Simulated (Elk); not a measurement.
**BeS in Elk: the effect of functional**

The system is BeS.

```
CELL_PARAMETERS angstrom
0.00000 2.42500 2.42500
2.42500 0.00000 2.42500
2.42500 2.42500 0.00000
ATOMIC_POSITIONS crystal
S 0.75000 0.75000 0.75000
Be 0.00000 0.00000 0.00000
```

Alike in all runs:

```yaml
Program: Elk 11.2.3 (patched build)
Task: band structure
Potentials_or_basis: APW+lo
rgkmax: 8
k_mesh: 9 × 9 × 9
Occupations: fermi-dirac, width 0.05 eV
Spin: no spin polarisation
```

```csv
functional,gap on the mesh (eV)
LDA,3.00
PBEsol,3.03
TB-mBJ,?
```

What does the run with functional TB-mBJ give?

gap on the mesh 4.23 eV.

Caveats: the mesh misses the band edges, which the band path finds closer together; some core charge leaks from the spheres; this is a model potential without an energy functional, so only levels have meaning (some runs).

Runs at the PBE level aren't shown here.

Wall times with 2 atoms in the input: LDA band structure, 22 s; PBEsol band structure, 22 s; TB-mBJ band structure, 44 s. They ran on 2 threads of Arm Neoverse V2. The times give a sense of scale, and aren't a controlled comparison. The hosts were shared with other jobs.
